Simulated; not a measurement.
## CoO at several levels of theory

One geometry, relaxed with PBE, and single points on it; plane waves with PAW potentials, scalar-relativistic unless the row names spin-orbit coupling. Collinear spin, ending at 2.9 μB a primitive cell. Meshes are on the primitive cell of 2 atoms. Gaps are the least over mesh and band path; pressure is positive in compression. Smearing is Gaussian, 0.10 eV.

```cif
data_structure
_symmetry_space_group_name_H-M 'I4/mmm'
_symmetry_Int_Tables_number 139
_cell_length_a 3.0160
_cell_length_b 3.0160
_cell_length_c 4.2145
_cell_angle_alpha 90.000
_cell_angle_beta 90.000
_cell_angle_gamma 90.000
_cell_volume 38.34
loop_
_atom_site_label
_atom_site_type_symbol
_atom_site_symmetry_multiplicity
_atom_site_Wyckoff_symbol
_atom_site_fract_x
_atom_site_fract_y
_atom_site_fract_z
_atom_site_occupancy
Co1 Co 2 a 0.00000 0.00000 0.00000 1
O1 O 2 b 0.00000 0.00000 0.50000 1
```

| level | cutoff (eV) | k mesh | gap (eV) | pressure (GPa) | largest moment (μB) | rough cost with bands (core-min) |
| --- | --- | --- | --- | --- | --- | --- |
| PBE | 420 | 20×20×20 | 0 | 0.0 | 2.48 | 1.5 |

Task: What do r2SCAN, LDA give on the same cell?

Result:
```tsv
level	cutoff (eV)	k mesh	gap (eV)	pressure (GPa)	largest moment (μB)	rough cost with bands (core-min)
r2SCAN	500	20×20×20	0	-1.7	2.58	6
LDA	420	20×20×20	0	-17.9	2.40	1.8
```

The state reached may not be the lowest one. The cell holds one magnetic atom, so it can only be ferromagnetic; an antiferromagnetic order may lie lower.

Hardware for the timed runs behind this: one thread of Intel Xeon Platinum 8259CL (Skylake/Cascade Lake). The hosts were shared with other jobs. The program was a development build.
